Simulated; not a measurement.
The cell comes from COD entry 1542071, which wasn't checked; take it as a given geometry.

A run on TlF: DFT, PBE, all-electron LAPW, scalar-relativistic. The input:

```yaml
crystal:
  lattice:
    - [-1.8855, 1.8855, 3.0575]
    - [1.8855, -1.8855, 3.0575]
    - [1.8855, 1.8855, -3.0575]
  atoms:
    - { symbol: Tl, position: [0.0, 0.0, 0.0] }
    - { symbol: F, position: [0.5, 0.5, 0.0] }
kpoints:
  mp_grid: { grid: [9, 9, 11] }
scf:
  occupations: { method: fermi_dirac, width: 0.01 }
hamiltonian:
  xc: pbe
  pseudopotentials:
    kind: all_electron
    lapw: { basis_error: 0.0005, muffin_tin_radii: { Tl: 1.493, F: 1.493 } }
output:
  forces: true
  stress: true
  eigenvalues: true
```

Did this run give a result to trust?

No. The program refused the input. The typed spheres overlap: twice 1.493 Å exceeds the shortest distance, 2.666 Å; smaller radii, or none typed, cure it. It says:
```
Error: `kind: all_electron` solves this crystal on LAPW (the input types lapw, or this build lists no dataset of some species for it), and no LAPW basis is found for it: the given muffin-tin radii of F and Tl, or the smallest supported ones, add up to 2.986 Å, and 2.666 Å are free between these atoms; give smaller radii, or leave one out; where each species has a listed dataset, leave lapw and dirac_shells out and run without spin–orbit coupling, or set another kind (and leave the keys of all_electron out)
```

The run behind this (2 atoms in its input) lasted 0.05 s of wall time on one thread (processor not recorded). The program was a development build.
